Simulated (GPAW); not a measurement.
# ZnS (F-43m) in GPAW: further runs

The runs below take ZnS through equation of state, band structure, with mBEEF, r2SCAN, PBEsol.

All numbers are computed with GPAW 26.7.0; they aren't measurements. Logs are shortened: lines on timing, memory, paths and dates and some standing lists are left out, and cuts for length are marked. The log counts tension as positive stress, the text compression.

**Measured values to compare with.**

From “Electronic, vibrational, and thermodynamic properties of ZnS (zincblende and rocksalt structure)”, 2009, arxiv:0911.5022, for a bulk crystal of ZnS at 19 K: band gap 3.85 eV (direct).

The results are compared with them further down.

### Step 1. The structure

The structure is cubic, space group F-43m (No. 216). The conventional cell has a = 5.404 Å, b = 5.404 Å, c = 5.404 Å, α = 90.00°, β = 90.00°, γ = 90.00°. Zn (site symmetry -43m) has 4 S at 2.34 Å as nearest neighbours. S (site symmetry -43m) is surrounded by 4 Zn at 2.34 Å.

### Step 2. Equation of state, mBEEF

File run.py:

```python
import spglib
from ase import Atoms
from ase.eos import EquationOfState
from ase.io import Trajectory, read
from ase.units import GPa
from gpaw import GPAW, PW

atoms = read('ZnS.cif')
cell, positions, numbers = spglib.find_primitive(
    (atoms.cell[:], atoms.get_scaled_positions(), atoms.numbers), symprec=1e-4)
atoms = Atoms(numbers, cell=cell, scaled_positions=positions, pbc=True)

traj = Trajectory('eos.traj', 'w')
volumes, energies = [], []
for x in [0.94, 0.96, 0.98, 1.0, 1.02, 1.04, 1.06]:
    a = atoms.copy()
    a.set_cell(atoms.cell * x**(1 / 3), scale_atoms=True)
    calc = GPAW(mode=PW(600),
                xc='mBEEF',
                kpts={'size': (7, 7, 7), 'gamma': True},
                occupations={'name': 'fermi-dirac', 'width': 0.05},
                nbands=18,
                convergence={'density': 1e-05, 'energy': 1e-05},
                maxiter=150,
                txt=f'eos-{x:.2f}.txt')
    a.calc = calc
    energies.append(a.get_potential_energy(force_consistent=True))
    volumes.append(a.get_volume())
    p = -a.get_stress()[:3].mean() / GPa
    calc.write(f'eos-{x:.2f}.gpw')
    traj.write(a)
    print(f'{x:.2f} {volumes[-1]:10.4f} A^3 {energies[-1]:14.6f} eV {p:9.3f} GPa', flush=True)

v0, e0, B = EquationOfState(volumes, energies, eos='birchmurnaghan').fit()
print(f'V0 = {v0:.4f} A^3, E0 = {e0:.6f} eV, B0 = {B / GPa:.2f} GPa')
```

File ZnS.cif:

```cif
data_ZnS
_cell_length_a 5.40400000
_cell_length_b 5.40400000
_cell_length_c 5.40400000
_cell_angle_alpha 90.00000000
_cell_angle_beta 90.00000000
_cell_angle_gamma 90.00000000
_space_group_name_H-M_alt 'F-43m'
_space_group_name_Hall 'F -4 2 3'
_space_group_IT_number 216
loop_
_space_group_symop_operation_xyz
'x,y,z'
'y,-x,-z'
'-x,-y,z'
'-y,x,-z'
'x,-y,-z'
'y,x,z'
'-x,y,-z'
'-y,-x,z'
'z,x,y'
'-z,y,-x'
'z,-x,-y'
'-z,-y,x'
'-z,x,-y'
'z,y,x'
'-z,-x,y'
'z,-y,-x'
'y,z,x'
'-x,-z,y'
'-y,z,-x'
'x,-z,-y'
'-y,-z,x'
'x,z,y'
'y,-z,-x'
'-x,z,-y'
'x,y+1/2,z+1/2'
'y,-x+1/2,-z+1/2'
'-x,-y+1/2,z+1/2'
'-y,x+1/2,-z+1/2'
'x,-y+1/2,-z+1/2'
'y,x+1/2,z+1/2'
'-x,y+1/2,-z+1/2'
'-y,-x+1/2,z+1/2'
'z,x+1/2,y+1/2'
'-z,y+1/2,-x+1/2'
'z,-x+1/2,-y+1/2'
'-z,-y+1/2,x+1/2'
'-z,x+1/2,-y+1/2'
'z,y+1/2,x+1/2'
'-z,-x+1/2,y+1/2'
'z,-y+1/2,-x+1/2'
'y,z+1/2,x+1/2'
'-x,-z+1/2,y+1/2'
'-y,z+1/2,-x+1/2'
'x,-z+1/2,-y+1/2'
'-y,-z+1/2,x+1/2'
'x,z+1/2,y+1/2'
'y,-z+1/2,-x+1/2'
'-x,z+1/2,-y+1/2'
'x+1/2,y,z+1/2'
'y+1/2,-x,-z+1/2'
'-x+1/2,-y,z+1/2'
'-y+1/2,x,-z+1/2'
'x+1/2,-y,-z+1/2'
'y+1/2,x,z+1/2'
'-x+1/2,y,-z+1/2'
'-y+1/2,-x,z+1/2'
'z+1/2,x,y+1/2'
'-z+1/2,y,-x+1/2'
'z+1/2,-x,-y+1/2'
'-z+1/2,-y,x+1/2'
'-z+1/2,x,-y+1/2'
'z+1/2,y,x+1/2'
'-z+1/2,-x,y+1/2'
'z+1/2,-y,-x+1/2'
'y+1/2,z,x+1/2'
'-x+1/2,-z,y+1/2'
'-y+1/2,z,-x+1/2'
'x+1/2,-z,-y+1/2'
'-y+1/2,-z,x+1/2'
'x+1/2,z,y+1/2'
'y+1/2,-z,-x+1/2'
'-x+1/2,z,-y+1/2'
'x+1/2,y+1/2,z'
'y+1/2,-x+1/2,-z'
'-x+1/2,-y+1/2,z'
'-y+1/2,x+1/2,-z'
'x+1/2,-y+1/2,-z'
'y+1/2,x+1/2,z'
'-x+1/2,y+1/2,-z'
'-y+1/2,-x+1/2,z'
'z+1/2,x+1/2,y'
'-z+1/2,y+1/2,-x'
'z+1/2,-x+1/2,-y'
'-z+1/2,-y+1/2,x'
'-z+1/2,x+1/2,-y'
'z+1/2,y+1/2,x'
'-z+1/2,-x+1/2,y'
'z+1/2,-y+1/2,-x'
'y+1/2,z+1/2,x'
'-x+1/2,-z+1/2,y'
'-y+1/2,z+1/2,-x'
'x+1/2,-z+1/2,-y'
'-y+1/2,-z+1/2,x'
'x+1/2,z+1/2,y'
'y+1/2,-z+1/2,-x'
'-x+1/2,z+1/2,-y'
loop_
_atom_site_label
_atom_site_type_symbol
_atom_site_symmetry_multiplicity
_atom_site_Wyckoff_symbol
_atom_site_fract_x
_atom_site_fract_y
_atom_site_fract_z
_atom_site_occupancy
Zn1 Zn 4 c 0.2500000000 0.2500000000 0.2500000000 1
S1 S 4 a 0.0000000000 0.0000000000 0.0000000000 1
```

Potentials or basis: GPAW PAW data sets (gpaw-data 1.2.1), pw.

The run is started by

```
> OMP_NUM_THREADS=1 python run.py
```

Log:

```text
__  _  _
 | _ |_)|_||  |
 |__||  | ||/\| - 26.7.0

Input parameters:
  mode=PW(ecut=600.0),
  convergence={'density': 1e-05, 'energy': 1e-05},
  kpts=MonkhorstPack(size=(7, 7, 7), gamma=True),
  maxiter=150,
  nbands=18,
  occupations=Occupations(name='fermi-dirac', width=0.05),
  xc=XC(name='mBEEF')

Diagonalizing LCAO Hamiltonian
Converting LCAO to pw mode

           Zn

       S

Atoms  # Å, Bohr magnetons
|   | symbol |        x |        y |        z |    initial magnetic moments |
|---|--------|----------|----------|----------|-----------------------------|
| 0 |     Zn | 1.323421 | 1.323421 | 1.323421 | ( 0.0000,  0.0000,  0.0000) |
| 1 |      S | 0.000000 | 0.000000 | 0.000000 | ( 0.0000,  0.0000,  0.0000) |

Unit cell  # Å
| periodic |        x |        y |        z |  lengths |    angles |
|----------|----------|----------|----------|----------|-----------|
|      yes | 0.000000 | 2.646842 | 2.646842 | 3.743199 | 60.000000 |
|      yes | 2.646842 | 0.000000 | 2.646842 | 3.743199 | 60.000000 |
|      yes | 2.646842 | 2.646842 | 0.000000 | 3.743199 | 60.000000 |

Number of symmetries: 24
Symmetry operations  # r_c * U_cc + t_c -> r_c
|    | kind |            matrix            |
|----|------|------------------------------|
|  0 |  E   |  1, 0, 0,  0, 1, 0,  0, 0, 1 |
|  1 |  σ   |  1, 0, 0,  0, 0, 1,  0, 1, 0 |
|  2 |  σ   |  1, 0,-1,  0, 1,-1,  0, 0,-1 |
|  3 |  C3  |  1, 0,-1,  0, 0,-1,  0, 1,-1 |
|  4 |  C3  |  1,-1, 0,  0,-1, 1,  0,-1, 0 |
|  5 |  σ   |  1,-1, 0,  0,-1, 0,  0,-1, 1 |
|  6 |  σ   |  0, 1, 0,  1, 0, 0,  0, 0, 1 |
|  7 |  C3  |  0, 1, 0,  0, 0, 1,  1, 0, 0 |
|  8 |  C2  |  0, 1,-1,  1, 0,-1,  0, 0,-1 |
|  9 |  S4  |  0, 1,-1,  0, 0,-1,  1, 0,-1 |
| 10 |  C3  |  0, 0, 1,  1, 0, 0,  0, 1, 0 |
| 11 |  σ   |  0, 0, 1,  0, 1, 0,  1, 0, 0 |
| 12 |  S4  |  0, 0,-1,  1, 0,-1,  0, 1,-1 |
| 13 |  C3  |  0, 0,-1,  0, 1,-1,  1, 0,-1 |
| 14 |  S4  |  0,-1, 1,  1,-1, 0,  0,-1, 0 |
| 15 |  C2  |  0,-1, 1,  0,-1, 0,  1,-1, 0 |
| 16 |  C3  |  0,-1, 0,  1,-1, 0,  0,-1, 1 |
| 17 |  S4  |  0,-1, 0,  0,-1, 1,  1,-1, 0 |
| 18 |  S4  | -1, 1, 0, -1, 0, 1, -1, 0, 0 |
| 19 |  C3  | -1, 1, 0, -1, 0, 0, -1, 0, 1 |
| 20 |  C3  | -1, 0, 1, -1, 1, 0, -1, 0, 0 |
| 21 |  S4  | -1, 0, 1, -1, 0, 0, -1, 1, 0 |
| 22 |  σ   | -1, 0, 0, -1, 1, 0, -1, 0, 1 |
| 23 |  C2  | -1, 0, 0, -1, 0, 1, -1, 1, 0 |

BZ-sampling:
  Number of BZ points: 343
  Number of IBZ points: 20

  Monkhorst-Pack size: [7, 7, 7]
  Monkhorst-Pack shift: [0, 0, 0]

K-points  # in reciprocal-cell coordinates
|     |                                coordinates |     weight |
|-----|--------------------------------------------|------------|
|   0 | (  0.00000000,   0.00000000,   0.00000000) | 0.00291545 |
|   1 | (  0.14285714,   0.14285714,   0.00000000) | 0.01749271 |
|   2 | (  0.14285714,   0.14285714,   0.14285714) | 0.02332362 |
|   3 | (  0.28571429,   0.14285714,   0.14285714) | 0.03498542 |
|   4 | (  0.28571429,   0.28571429,   0.00000000) | 0.01749271 |
|   5 | (  0.28571429,   0.28571429,   0.14285714) | 0.06997085 |
|   6 | (  0.28571429,   0.28571429,   0.28571429) | 0.02332362 |
|   7 | (  0.42857143,  -0.28571429,  -0.28571429) | 0.03498542 |
|   8 | (  0.42857143,   0.28571429,  -0.42857143) | 0.13994169 |
|   9 | (  0.42857143,   0.28571429,  -0.28571429) | 0.06997085 |
| ... |                                            |            |
|  19 | (  0.42857143,   0.42857143,   0.42857143) | 0.02332362 |

Plane wave coefficients: 1259
Cutoff: 600.0 eV

Spin-components: 1 (collinear spins)
Bands:           18
Projectors:      11
Spin-degeneracy: 2
Datatype:        complex128

Parallelization:
  kpt:    1
  domain: 1
  band:   1

Density:
  Valence electrons: 18.0
  Components: 1
  Grid points: [24 24 24]
  Charge: 0.0  # |e|

Potential:
  Grid points: [24 24 24]

species:
  Zn:
    name:    Zinc
    Z:       30.0
    valence: 12
    core:    18
    charge:  0.0  # [|e|]
    compensation charges:
      type: gauss
      rc: 0.37  # [Å]
      lmax: 2
    cutoffs:
      filter: 2.14  # [Å]
      core: 2.28  # [Å]
    projectors
    | kind |    occ | energy [eV] | rcut [Å] |
    |------|--------|-------------|----------|
    |   4s |  2.000 |      -5.977 |    1.286 |
    |   4p |  0.000 |      -1.117 |    1.270 |
    |   3d | 10.000 |     -10.142 |    1.180 |
    |    s |        |      21.234 |    1.286 |
    |    p |        |      26.095 |    1.270 |
    |    d |        |      17.070 |    1.180 |

    Using partial waves for Zn as LCAO basis

  S:
    name:    Sulfur
    Z:       16.0
    valence: 6
    core:    10
    charge:  0.0  # [|e|]
    compensation charges:
      type: gauss
      rc: 0.24  # [Å]
      lmax: 2
    cutoffs:
      filter: 1.77  # [Å]
      core: 1.66  # [Å]
    projectors
    | kind |    occ | energy [eV] | rcut [Å] |
    |------|--------|-------------|----------|
    |   3s |  2.000 |     -17.254 |    0.974 |
    |   3p |  4.000 |      -7.008 |    0.979 |
    |    s |        |       9.957 |    0.974 |
    |    p |        |      20.203 |    0.979 |
    |    d |        |       0.000 |    0.900 |

    Using partial waves for S as LCAO basis

Reference energy: -59718.946550  # eV

eigensolver:
  PPCG
  Converge bands: occupied
  niter=2

density mixing:
  MSR1-Mixer
  Pratt-step length: 0.05
  Maximum mixing coefficient: 0.75
  Old densities: 10
  SVD Regularization: 0.005
  Good broyden scale: 1.0
  Trust region scale: 1.0
  Backstep threshold: 4.0
  History deletion threshold: 6.0
  Fourier metric: weight=20.0, sigma=0.015

occupation numbers:
  Fermi-Dirac:
    width: 0.0500  # eV

poisson solver:
  ecut: 4800.0  # eV

xc functional:
  name: mBEEF with 2 nearest neighbor stencil

convergence criteria:
- Maximum integral of absolute [dens]ity change: 1e-05 electrons / valence electron
- Maximum [total energy] change in last 3 cyles: 1e-05 eV / valence electron
- Maximum integral of absolute [eigenst]ate change: 4e-08 eV^2 / valence electron
maximum number of iterations: 150

SCF iterations
|iter     | |      energy | eigst |  dens |
|---------|-|-------------|-------|-------|
|iter:   1| | -100.898517 | +0.02 |       |
|iter:   2| |  -92.172567 | -0.29 | -1.21 |
|iter:   3| |  -92.276770 | -1.13 | -1.18 |
|iter:   4| |  -92.563688 | -1.62 | -1.39 |
|iter:   5| |  -92.083509 | -1.20 | -1.26 |
|iter:   6| |  -92.075277 | -2.52 | -1.79 |
|iter:   7| |  -92.072199 | -2.82 | -2.11 |
|iter:   8| |  -92.072326 | -4.13 | -2.88 |
|iter:   9| |  -92.072322c| -4.66 | -3.04 |
|iter:  10| |  -92.072319c| -6.02 | -3.67 |
|iter:  11| |  -92.072319c| -7.00 | -4.29 |
|iter:  12| |  -92.072319c| -7.90c| -4.91 |
|iter:  13| |  -92.072319c| -8.29c| -5.49c|

Converged in 13 steps
Energy contributions relative to reference atoms: (reference = -59718.946550)

Energy contributions:
  Kinetic:          42.528868
  Coulomb:         -36.904798
  Zero:              0.065101
  External:          0.000000
  Xc:              -97.761490
  Entropy:          -0.000000
  Spinorbit:         0.000000
  ----------------------------
  Free energy:     -92.072319
  Extrapolated:    -92.072319

dipole moment: (-19.619301, -19.619301, -19.619301)  # |e|*Ang

Fermi level: 5.712
Eigenvalues  # (at kpt = [0.000, 0.000, 0.000])
| band index |      eig [eV] | occ [0-2] |
|------------|---------------|-----------|
|          0 |       -10.296 |     2.000 |
|          1 |        -2.820 |     2.000 |
|          2 |        -2.820 |     2.000 |
|          3 |        -2.820 |     2.000 |
|          4 |        -2.197 |     2.000 |
|          5 |        -2.197 |     2.000 |
[... 10 lines left out ...]
|         16 |        19.768 |     0.000 |
|         17 |        19.768 |     0.000 |

Gap: 3.229 eV
Transition (v -> c):
  (s=0, k=0, n=8, [0.00, 0.00, 0.00]) -> (s=0, k=0, n=9, [0.00, 0.00, 0.00])
No difference between direct/indirect transitions

Stress tensor  # eV/Ang^3
|         x |         y |         z |
|-----------|-----------|-----------|
| -0.039080 |  0.000000 |  0.000000 |
|  0.000000 | -0.039080 | -0.000000 |
|  0.000000 | -0.000000 | -0.039080 |

# Writing to eos-0.94.gpw (mode='')
```

It took 6 min on 1 thread of Arm Neoverse V1, shared host; peak memory 0.75 GiB.

Results:

```yaml
Equilibrium_volume: "19.95 Å³/atom (rough: see the caveat)"
Bulk_modulus: 74 GPa (rough)
```

Energy against volume, from the lowest point:
```csv
volume (Å³/atom),energy (meV/atom)
18.543,25.74
18.938,12.68
19.332,4.35
19.727,0.26
20.121,0.00
20.516,3.16
20.910,9.40
```

Caveat: the PAW data sets were made with another functional, which shifts forces and pressure a little.

(Continued in part 2 of 2.)
